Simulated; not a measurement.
# CsBr: short molecular dynamics of a 16-atom cell

How do the atoms of CsBr (Pm-3m) move when started on their sites? Runs: r2SCAN, 30 steps of 1.5 fs under a Langevin thermostat at 800 K; PBE, 20 steps of 1.5 fs under a Langevin thermostat at 450 K. The cell is a 2×2×2 supercell of the structure relaxed with r2SCAN.

The COD entry's cell or inner coordinates are ideal or old and differ from later refinements, so a difference from it is no clean test against experiment.

Method: DFT, plane waves, PAW, no spin polarisation.

**1. Starting point**

The cell holds 16 atoms (Br8Cs8): a = 8.639 Å, b = 8.639 Å, c = 8.639 Å, α = 90.00°, β = 90.00°, γ = 90.00°.

Structure file:

```xyz
16
Lattice="8.6392 0.0000 0.0000 0.0000 8.6392 0.0000 0.0000 0.0000 8.6392" Properties=species:S:1:pos:R:3 pbc="T T T"
Cs    0.0000    0.0000    0.0000
Br    2.1598    2.1598    2.1598
Cs    0.0000    0.0000    4.3196
Br    2.1598    2.1598    6.4794
Cs    0.0000    4.3196    0.0000
Br    2.1598    6.4794    2.1598
Cs    0.0000    4.3196    4.3196
Br    2.1598    6.4794    6.4794
Cs    4.3196    0.0000    0.0000
Br    6.4794    2.1598    2.1598
Cs    4.3196    0.0000    4.3196
Br    6.4794    2.1598    6.4794
Cs    4.3196    4.3196    0.0000
Br    6.4794    6.4794    2.1598
Cs    4.3196    4.3196    4.3196
Br    6.4794    6.4794    6.4794
```

**2. Run 1: r2SCAN**

The input, input.yaml:

```yaml
crystal:
  lattice:
    - [8.6392009876, 0.0, 0.0]
    - [0.0, 8.6392009876, 0.0]
    - [0.0, 0.0, 8.6392009876]
  atoms:
    - { symbol: Cs, position: [0.0, 0.0, 0.0] }
    - { symbol: Br, position: [0.25, 0.25, 0.25] }
    - { symbol: Cs, position: [0.0, 0.0, 0.5] }
    - { symbol: Br, position: [0.25, 0.25, 0.75] }
    - { symbol: Cs, position: [0.0, 0.5, 0.0] }
    - { symbol: Br, position: [0.25, 0.75, 0.25] }
    - { symbol: Cs, position: [0.0, 0.5, 0.5] }
    - { symbol: Br, position: [0.25, 0.75, 0.75] }
    - { symbol: Cs, position: [0.5, 0.0, 0.0] }
    - { symbol: Br, position: [0.75, 0.25, 0.25] }
    - { symbol: Cs, position: [0.5, 0.0, 0.5] }
    - { symbol: Br, position: [0.75, 0.25, 0.75] }
    - { symbol: Cs, position: [0.5, 0.5, 0.0] }
    - { symbol: Br, position: [0.75, 0.75, 0.25] }
    - { symbol: Cs, position: [0.5, 0.5, 0.5] }
    - { symbol: Br, position: [0.75, 0.75, 0.75] }
kpoints:
  mp_grid: { grid: [2, 2, 2] }
hamiltonian:
  xc: r2scan
scf:
  occupations: { method: fermi_dirac, width: 0.069 }
md:
  ensemble: nvt_langevin
  temperature: 800
  timestep: 1.5
  n_steps: 30
  initial_velocities: maxwell_boltzmann
  seed: 1477
```

On the command line:

```sh
$ dft run input.yaml --threads 4 --pin off --max-ram 3686MiB --backend cpu --events-out ev --progress --plain --runs-dir out
```

Standard output:

```text
Warning: md: disabling space-group detection — thermal motion breaks the input geometry's symmetry, so no spatial operation reduces the k-mesh or symmetrises the density; time reversal is kept, so that k and −k are solved as one point where they differ and the mesh holds both, and exact exchange and, on two spinor components, a DFT+U term hold to it where the run has them: on two components no moment then forms, and a state that bears one, which a typed moment (crystal.atoms[].spin; refused beside efield: under a hybrid functional) reaches, can lie lower, under hf by electronvolts; crystal.symmetry.detect: false (a key that needs symmetry detection or time reversal refuses this as the deck is read) with time_reversal: false beside it drops time reversal too
Warning: RAYON_NUM_THREADS=4 ignored (pool sized by the plan → 4); use --threads N
Engine: dft, aarch64-unknown-linux-gnu
Pseudopotentials: kind: paw
Pseudopotential: Cs, paw, valence charge 9, recommended cutoff 500 eV (meta_gga), Cs.paw
Pseudopotential: Br, paw, valence charge 7, recommended cutoff 500 eV (meta_gga), Br.paw
Functional definition: r2SCAN
  parameter k0 = 0.174
  parameter k1 = 0.065
  parameter a1 = 4.9479
  exchange = r2scan_x(k0 = k0, k1 = k1, a1 = a1)
  correlation = r2scan_c
Crystal: 16 atoms, lattice volume = 644.794 Å³
Basis set: ecut = 500 eV, 16375 PW (Γ), exchange–correlation on 256×256×256 points (64 copies of the dense FFT grid, shifted against one another)
Bands: 80, of which v1, the nominal top of the filled ones, is band 64 counted from 1 (63 counted from 0)
Symmetry: 1 space group operations
k-points: 8
Non-local potential: Cs, projectors of the file, l = 0: 3, l = 1: 2, l = 2: 2, l = 3: 2
Non-local potential: Br, projectors of the file, l = 0: 2, l = 1: 2, l = 2: 2
PAW form: soft (Blöchl's): semilocal exchange-correlation on the pseudo side does not see the compensation charge
PAW frozen core: Cs, regenerated for the run's functional (the file was generated under x = pbe(κ = 0.804, μ = 0.2195149727645171), c = pbe(β = 0.06672455060314922))
PAW frozen core: Br, regenerated for the run's functional (the file was generated under x = pbe(κ = 0.804, μ = 0.2195149727645171), c = pbe(β = 0.06672455060314922))
PAW one-centre angular grid: Cs, 302 points (default); XC on 160 Gauss nodes
PAW one-centre angular grid: Br, 302 points (default); XC on 160 Gauss nodes
Initial density: superposition of atomic densities (neutral atoms: chi_scale 0, normalization atom), corrected by the library's trained network
Initial wavefunctions: pseudopotential atomic-orbital guess
Functional: x = r2scan, c = r2scan; τ floored in thin density (d = 2e-4 eV/Å³)
SCF iter   1: F=—  HF=-67862.577811 eV  |F-HF|=—  |Δ(HF+E_count)|=         —  Δρ=2.67e-3  dr2=7.57e-2  dr2_τ=1.92e-2  ethr=1.77e-3  ⟨swp⟩=12.9  Hψ=3850  notcnv=0  defer=1
preconditioner: auto → Resta (q_TF=auto, 2.084 Å⁻¹)  ε∞=2.7  [insulator: Δε(μ)=5.299 eV  Ē_g=11.784 eV  σ=0.069 eV  W_gap=1.00  n_scr=92 (ndim 8)  ℏωp=15.5 eV  f_vac=0.000  D(μ)=0.00/eV (n_scr^D=0)  ε∞_Penn≈2.7]
SCF iter   2: F=—  HF=-67862.691441 eV  |F-HF|=—  |Δ(HF+E_count)|=   1.14e-1  Δρ=1.25e-3  dr2=1.59e-2  dr2_τ=8.06e-4  ethr=5.91e-5  ⟨swp⟩=2.4  Hψ=1254  notcnv=0  defer=67
SCF iter   3: F=—  HF=-67862.686035 eV  |F-HF|=—  |Δ(HF+E_count)|=   5.41e-3  Δρ=2.50e-4  dr2=3.57e-4  dr2_τ=5.52e-5  ethr=1.24e-5  ⟨swp⟩=2.8  Hψ=1063  notcnv=0  defer=67
SCF iter   4: F=—  HF=-67862.686316 eV  |F-HF|=—  |Δ(HF+E_count)|=   2.82e-4  Δρ=5.88e-5  dr2=2.32e-5  dr2_τ=9.02e-6  ethr=2.79e-7  ⟨swp⟩=2.0  Hψ=1097  notcnv=0  defer=67
SCF iter   5: F=—  HF=-67862.686349 eV  |F-HF|=—  |Δ(HF+E_count)|=   3.23e-5  Δρ=8.38e-6  dr2=6.62e-7  dr2_τ=3.91e-8  ethr=1.81e-8  ⟨swp⟩=2.0  Hψ=1021  notcnv=0  defer=67
SCF iter   6: F=—  HF=-67862.686728 eV  |F-HF|=—  |Δ(HF+E_count)|=   3.79e-4  Δρ=2.60e-6  dr2=4.41e-8  dr2_τ=2.30e-8  ethr=5.17e-10  ⟨swp⟩=2.0  Hψ=1085  notcnv=0  defer=67
SCF iter   7: F=-67862.686728 eV  HF=-67862.686728 eV  |F-HF|=1.30e-9  |Δ(HF+E_count)|=   3.13e-8  Δρ=3.39e-7  dr2=1.11e-9  dr2_τ=1.18e-10  ethr=1.25e-11  ⟨swp⟩=4.2  Hψ=2217  notcnv=0
SCF 1 converged in 7 iterations: F = -67862.686728 eV  dr2 = 1.11e-9
md step     0: t =     0.00 fs  T =   750.0 K  F+E_penalty+E_count = -67862.68672756 eV  E_kin = 1.551120 eV  (7 SCF iters)
[... from here on, the SCF cycles and remarks between the steps are left out, and one step in 2 is shown ...]
md step     1: t =     1.50 fs  T =   765.9 K  F+E_penalty+E_count = -67862.68614732 eV  E_kin = 1.583976 eV  (5 SCF iters)
md step     3: t =     4.50 fs  T =   859.6 K  F+E_penalty+E_count = -67862.68136605 eV  E_kin = 1.777862 eV  (6 SCF iters)
md step     5: t =     7.50 fs  T =   898.1 K  F+E_penalty+E_count = -67862.67136609 eV  E_kin = 1.857472 eV  (4 SCF iters)
md step     7: t =    10.50 fs  T =   854.4 K  F+E_penalty+E_count = -67862.65684673 eV  E_kin = 1.766952 eV  (4 SCF iters)
md step     9: t =    13.50 fs  T =   858.3 K  F+E_penalty+E_count = -67862.63837871 eV  E_kin = 1.775155 eV  (4 SCF iters)
md step    11: t =    16.50 fs  T =   791.8 K  F+E_penalty+E_count = -67862.61649879 eV  E_kin = 1.637582 eV  (4 SCF iters)
md step    13: t =    19.50 fs  T =   876.2 K  F+E_penalty+E_count = -67862.59054558 eV  E_kin = 1.812064 eV  (4 SCF iters)
md step    15: t =    22.50 fs  T =   848.2 K  F+E_penalty+E_count = -67862.56134851 eV  E_kin = 1.754113 eV  (4 SCF iters)
md step    17: t =    25.50 fs  T =   808.5 K  F+E_penalty+E_count = -67862.52996462 eV  E_kin = 1.672006 eV  (4 SCF iters)
md step    19: t =    28.50 fs  T =   770.7 K  F+E_penalty+E_count = -67862.49599322 eV  E_kin = 1.594028 eV  (4 SCF iters)
Step cancelled. What follows is not a result of the run: it is the report of the last solve that finished, which converged after 4 SCF iterations.
Free energy (F): -67862.495993 eV
Harris-Foulkes:  -67862.495993 eV  (|F-HF|=3.39e-9)
Internal energy: -67862.495993 eV  (E = F + TS)
E sigma→0 (E₀):  -67862.495993 eV
Fermi energy:    5.281072 eV
--- Per-component energies (eV) ---
  E_band       = -550.230619
  E_kinetic    = 2220.025570
  E_local      = -3402.146640  (includes V_loc(G=0)·N_el)
  E_nonlocal   = 792.449521
  E_hartree    = 1007.812748
  E_xc         = -3318.190299
  E_vxc        = -2033.728324  (∫ρ·V_xc dr)
  E_paw        = -58907.215498  (= ΣΔE_a)
  E_vpaw       = -242.603508  (= ΣTr[D̂ρ^β])
  E_aug_tail   = -0.000002  (compensation charges beyond the density's cutoff)
  E_vtau       = 100.147244  (kinetic-family band-sum trace: ∫τ·v_τ [+ j·A + Jᵃ·Aᵃ] dr)
  E_ewald      = -6254.364878
  E_core_change = -0.866516  (= ΣΔE_core)
  E_smearing   = -0.000000  (= −TS)
  E_closure    = -0.000000  (closes the sum)
  Σ components = -67862.495993   (vs F -67862.495993, Δ=0.00e0)
--- Forces (eV/Å), atoms counted from 1 ---
  atom   1  Cs    -0.02928946    -0.21686647    -0.04625572
  atom   2  Br    -0.14228555     0.12261936    -0.05717783
  atom   3  Cs     0.11206529    -0.15878582     0.01564755
  atom   4  Br     0.28682324    -0.01044522     0.02114085
  atom   5  Cs    -0.08414592     0.22013990    -0.18945773
  atom   6  Br     0.24432939    -0.02120829    -0.09746530
  atom   7  Cs    -0.10424643     0.09803056     0.24093566
  atom   8  Br     0.11924885     0.00356300     0.04973314
  atom   9  Cs     0.07047865    -0.18755241    -0.10184517
  atom  10  Br    -0.07739062     0.02481447    -0.00503426
  atom  11  Cs     0.01999784    -0.20138917     0.04336393
  atom  12  Br    -0.18617249     0.15114291     0.13445498
  atom  13  Cs     0.04549722     0.08805470    -0.15869499
  atom  14  Br    -0.22730548    -0.03552481     0.06372249
  atom  15  Cs     0.10765766     0.14407480     0.09019907
  atom  16  Br    -0.15541374    -0.02013029    -0.00352922
  max |Σ_I F_I| component: 5.37e-4 eV/Å
End of that report.
Error: SIGTERM received: cancelled by the caller after 19 completed MD steps
```

It took 7.6 min on 4 threads of Arm Neoverse N1, shared host.

**3. The trajectory**

The run was stopped at its time limit after 19 steps, short of the number asked for. What follows covers the steps that were done.

The trajectory, step by step (energies from step 0); msd is the mean square displacement from the start, the centre of mass held:

```tsv
time (fs)	T (K)	potential energy change (meV/atom)	msd Br (Å²)	msd Cs (Å²)
0.0	750	0.0	0.000	0.000
1.5	766	0.0	0.000	0.000
3.0	796	0.1	0.000	0.000
4.5	860	0.3	0.000	0.000
6.0	905	0.6	0.001	0.001
7.5	898	1.0	0.001	0.001
9.0	895	1.4	0.002	0.001
10.5	854	1.9	0.002	0.002
12.0	892	2.4	0.003	0.003
13.5	858	3.0	0.004	0.003
15.0	826	3.7	0.005	0.004
16.5	792	4.4	0.006	0.005
18.0	846	5.2	0.007	0.006
19.5	876	6.0	0.008	0.007
21.0	874	6.9	0.009	0.008
22.5	848	7.8	0.010	0.009
24.0	810	8.8	0.011	0.010
25.5	808	9.8	0.013	0.011
27.0	808	10.8	0.014	0.012
28.5	771	11.9	0.016	0.013
```

time (fs), T (K) and a bar:
```
      0.0        750 
      1.5        766 ###
      3.0        796 #########
      4.5        860 #####################
      6.0        905 ##############################
      7.5        898 #############################
      9.0        895 ############################
     10.5        854 ####################
     12.0        892 ############################
     13.5        858 #####################
     15.0        826 ###############
     16.5        792 ########
     18.0        846 ###################
     19.5        876 ########################
     21.0        874 ########################
     22.5        848 ###################
     24.0        810 ############
     25.5        808 ###########
     27.0        808 ###########
     28.5        771 ####
```

Pair distribution over the second half of the run:

```tsv
r (Å)	g Cs–Cs	g Cs–Br	g Br–Br
0.68	0.00	0.00	0.00
0.84	0.00	0.00	0.00
1.00	0.00	0.00	0.00
1.16	0.00	0.00	0.00
1.32	0.00	0.00	0.00
1.48	0.00	0.00	0.00
1.64	0.00	0.00	0.00
1.80	0.00	0.00	0.00
1.96	0.00	0.00	0.00
2.12	0.00	0.00	0.00
2.28	0.00	0.00	0.00
2.44	0.00	0.00	0.00
2.60	0.00	0.00	0.00
2.76	0.00	0.00	0.00
2.92	0.00	0.00	0.00
3.08	0.00	0.00	0.00
3.24	0.00	0.00	0.00
3.40	0.00	0.00	0.00
3.56	0.00	2.62	0.00
3.72	0.00	14.89	0.00
3.88	0.00	5.32	0.00
4.04	0.48	0.08	0.44
4.20	2.16	0.00	3.26
```

First peaks of g(r) (not always the tallest), and, where a minimum follows, the mean number of second-named atoms round a first-named one up to the next minimum:

```tsv
pair	peak (Å)	height	minimum (Å)	neighbours
Cs–Br	3.72	14.9	-	-
```

**4. Snapshots as a file**

Extended XYZ, with forces in eV/Å:

```xyz
16
Lattice="8.639 0.000 0.000 0.000 8.639 0.000 0.000 0.000 8.639" Properties=species:S:1:pos:R:3:forces:R:3 pbc="T T T" time_fs=4.5 T=860 dE=0.0054
Cs    0.007    0.014    0.006   -0.007   -0.033   -0.015
Br    2.179    2.146    2.164   -0.012    0.019   -0.010
Cs   -0.014    0.007    4.319    0.013   -0.025    0.006
Br    2.136    2.157    6.465    0.042    0.015    0.020
Cs    0.010    4.298    0.008   -0.012    0.034   -0.026
Br    2.136    6.480    2.168    0.047   -0.006   -0.012
Cs    0.003    4.310    4.298   -0.012    0.023    0.030
Br    2.153    6.486    6.480    0.020   -0.015    0.006
Cs    4.317    0.015   -0.002    0.008   -0.029   -0.008
Br    6.484    2.157    2.157   -0.013    0.014   -0.004
Cs    4.317    0.008    4.324    0.003   -0.034   -0.001
Br    6.487    2.147    6.465   -0.030    0.027    0.023
Cs    4.319    4.326    0.017    0.009    0.012   -0.028
Br    6.499    6.495    2.150   -0.046   -0.023    0.009
Cs    4.311    4.309    4.322    0.018    0.031    0.011
Br    6.498    6.474    6.483   -0.030   -0.009   -0.002
16
Lattice="8.639 0.000 0.000 0.000 8.639 0.000 0.000 0.000 8.639" Properties=species:S:1:pos:R:3:forces:R:3 pbc="T T T" time_fs=9.0 T=895 dE=0.0221
Cs    0.014    0.030    0.012   -0.015   -0.072   -0.029
Br    2.200    2.127    2.168   -0.027    0.046   -0.015
Cs   -0.029    0.017    4.322    0.031   -0.055    0.004
Br    2.110    2.150    6.457    0.088    0.036    0.031
Cs    0.022    4.276    0.018   -0.023    0.073   -0.057
Br    2.117    6.482    2.177    0.088   -0.012   -0.024
Cs    0.006    4.301    4.273   -0.021    0.047    0.065
Br    2.146    6.496    6.478    0.041   -0.034    0.014
Cs    4.317    0.031   -0.003    0.017   -0.062   -0.023
Br    6.489    2.157    2.152   -0.024    0.025   -0.004
Cs    4.319    0.018    4.327    0.001   -0.071    0.002
Br    6.495    2.138    6.449   -0.059    0.051    0.049
Cs    4.320    4.332    0.036    0.015    0.027   -0.060
Br    6.519    6.508    2.138   -0.087   -0.042    0.019
Cs    4.301    4.300    4.324    0.033    0.060    0.024
Br    6.517    6.469    6.480   -0.058   -0.017    0.004
16
Lattice="8.639 0.000 0.000 0.000 8.639 0.000 0.000 0.000 8.639" Properties=species:S:1:pos:R:3:forces:R:3 pbc="T T T" time_fs=15.0 T=826 dE=0.0589
Cs    0.021    0.050    0.012   -0.024   -0.123   -0.039
Br    2.232    2.103    2.175   -0.058    0.078   -0.021
Cs   -0.048    0.027    4.323    0.054   -0.089    0.003
Br    2.073    2.152    6.455    0.156    0.043    0.026
Cs    0.042    4.250    0.035   -0.043    0.122   -0.101
Br    2.096    6.485    2.186    0.138   -0.012   -0.041
Cs    0.015    4.293    4.235   -0.037    0.068    0.119
Br    2.137    6.497    6.473    0.067   -0.036    0.026
Cs    4.316    0.055   -0.003    0.030   -0.107   -0.047
Br    6.496    2.160    2.145   -0.037    0.026   -0.001
Cs    4.319    0.031    4.332    0.004   -0.114    0.013
Br    6.508    2.130    6.434   -0.100    0.076    0.072
Cs    4.325    4.340    0.063    0.021    0.048   -0.103
Br    6.545    6.518    2.116   -0.135   -0.048    0.037
Cs    4.294    4.293    4.323    0.051    0.086    0.051
Br    6.536    6.459    6.474   -0.086   -0.019    0.007
16
Lattice="8.639 0.000 0.000 0.000 8.639 0.000 0.000 0.000 8.639" Properties=species:S:1:pos:R:3:forces:R:3 pbc="T T T" time_fs=19.5 T=876 dE=0.0962
Cs    0.025    0.066    0.008   -0.026   -0.159   -0.043
Br    2.257    2.093    2.180   -0.083    0.096   -0.029
Cs   -0.058    0.036    4.318    0.068   -0.117    0.005
Br    2.047    2.160    6.453    0.206    0.033    0.023
Cs    0.059    4.233    0.051   -0.057    0.155   -0.133
Br    2.083    6.490    2.192    0.174   -0.010   -0.054
Cs    0.025    4.288    4.210   -0.054    0.083    0.158
Br    2.135    6.492    6.469    0.084   -0.023    0.035
Cs    4.316    0.073   -0.002    0.041   -0.138   -0.065
Br    6.501    2.164    2.142   -0.046    0.022   -0.003
Cs    4.316    0.041    4.337    0.013   -0.145    0.021
Br    6.521    2.124    6.421   -0.133    0.094    0.091
Cs    4.331    4.347    0.078    0.027    0.064   -0.127
Br    6.563    6.520    2.099   -0.168   -0.043    0.051
Cs    4.289    4.289    4.325    0.067    0.106    0.066
Br    6.560    6.451    6.472   -0.114   -0.017    0.005
16
Lattice="8.639 0.000 0.000 0.000 8.639 0.000 0.000 0.000 8.639" Properties=species:S:1:pos:R:3:forces:R:3 pbc="T T T" time_fs=24.0 T=810 dE=0.1407
Cs    0.030    0.079    0.002   -0.026   -0.188   -0.046
Br    2.285    2.086    2.188   -0.113    0.111   -0.042
Cs   -0.068    0.043    4.310    0.084   -0.139    0.012
Br    2.028    2.175    6.447    0.244    0.015    0.024
Cs    0.076    4.217    0.066   -0.072    0.188   -0.165
Br    2.071    6.500    2.202    0.211   -0.014   -0.077
Cs    0.042    4.286    4.182   -0.080    0.092    0.201
Br    2.132    6.489    6.466    0.103   -0.013    0.044
Cs    4.315    0.089    0.000    0.054   -0.165   -0.083
Br    6.510    2.164    2.137   -0.059    0.025   -0.004
Cs    4.315    0.049    4.342    0.020   -0.174    0.030
Br    6.532    2.113    6.406   -0.158    0.119    0.113
Cs    4.335    4.355    0.089    0.036    0.076   -0.147
Br    6.581    6.521    2.082   -0.197   -0.040    0.063
Cs    4.287    4.285    4.327    0.089    0.126    0.079
Br    6.583    6.442    6.473   -0.137   -0.017   -0.001
16
Lattice="8.639 0.000 0.000 0.000 8.639 0.000 0.000 0.000 8.639" Properties=species:S:1:pos:R:3:forces:R:3 pbc="T T T" time_fs=28.5 T=771 dE=0.1907
Cs    0.036    0.092   -0.005   -0.029   -0.217   -0.046
Br    2.313    2.084    2.195   -0.142    0.123   -0.057
Cs   -0.082    0.050    4.303    0.112   -0.159    0.016
Br    2.007    2.193    6.442    0.287   -0.010    0.021
Cs    0.090    4.204    0.077   -0.084    0.220   -0.189
Br    2.062    6.517    2.210    0.244   -0.021   -0.097
Cs    0.060    4.286    4.154   -0.104    0.098    0.241
Br    2.129    6.483    6.463    0.119    0.004    0.050
Cs    4.311    0.103    0.002    0.070   -0.188   -0.102
Br    6.522    2.166    2.129   -0.077    0.025   -0.005
Cs    4.317    0.058    4.342    0.020   -0.201    0.043
Br    6.541    2.097    6.391   -0.186    0.151    0.134
Cs    4.339    4.363    0.096    0.045    0.088   -0.159
Br    6.601    6.522    2.073   -0.227   -0.036    0.064
Cs    4.286    4.282    4.329    0.108    0.144    0.090
Br    6.602    6.435    6.473   -0.155   -0.020   -0.004
```

**5. Run 2: PBE**

input.yaml: that of step 2 with these lines changed.

```diff
@@ -25,11 +25,11 @@
 hamiltonian:
-  xc: r2scan
+  xc: pbe
 scf:
-  occupations: { method: fermi_dirac, width: 0.069 }
+  occupations: { method: fermi_dirac, width: 0.039 }
 md:
   ensemble: nvt_langevin
-  temperature: 800
+  temperature: 450
   timestep: 1.5
-  n_steps: 30
+  n_steps: 20
   initial_velocities: maxwell_boltzmann
-  seed: 1477
+  seed: 2001
```

On the command line:

```sh
$ dft run input.yaml --threads 4 --pin off --max-ram 3686MiB --backend cpu --events-out ev --progress --plain --runs-dir out
```

Standard output, shortened:

```text
Warning: md: disabling space-group detection — thermal motion breaks the input geometry's symmetry, so no spatial operation reduces the k-mesh or symmetrises the density; time reversal is kept, so that k and −k are solved as one point where they differ and the mesh holds both, and exact [...]
Warning: RAYON_NUM_THREADS=4 ignored (pool sized by the plan → 4); use --threads N
[...]
Pseudopotentials: kind: paw
Pseudopotential: Cs, paw, valence charge 9, recommended cutoff 420 eV (normal), Cs.paw
Pseudopotential: Br, paw, valence charge 7, recommended cutoff 420 eV (normal), Br.paw
Functional definition: PBE
[...]
Crystal: 16 atoms, lattice volume = 644.794 Å³
Basis set: ecut = 420 eV, 12557 PW (Γ), exchange–correlation on 120×120×120 points (8 copies of the dense FFT grid, shifted against one another)
Bands: 80, of which v1, the nominal top of the filled ones, is band 64 counted from 1 (63 counted from 0)
Symmetry: 1 space group operations
k-points: 8
[...]
SCF iter   1: F=—  HF=-67659.786431 eV  |F-HF|=—  |Δ(HF+E_count)|=         —  Δρ=3.04e-4  dr2=5.67e-4  ethr=1.77e-3  ⟨swp⟩=13.4  Hψ=3885  notcnv=0
[...]
md step     0: t =     0.00 fs  T =   421.9 K  F+E_penalty+E_count = -67659.79052622 eV  E_kin = 0.872505 eV  (7 SCF iters)
[...]
md step     6: t =     9.00 fs  T =   387.4 K  F+E_penalty+E_count = -67659.78128692 eV  E_kin = 0.801235 eV  (4 SCF iters)
[...]
md step     7: t =    10.50 fs  T =   416.0 K  F+E_penalty+E_count = -67659.77818969 eV  E_kin = 0.860305 eV  (4 SCF iters)
[...]
SCF iter   4: F=-67659.774602 eV  HF=-67659.774602 eV  |F-HF|=7.13e-10  |Δ(HF+E_count)|=   4.67e-9  Δρ=3.56e-7  dr2=1.31e-9  ethr=1.25e-11  ⟨swp⟩=4.0  Hψ=2154  notcnv=0
```

(Continued in part 2 of 2.)
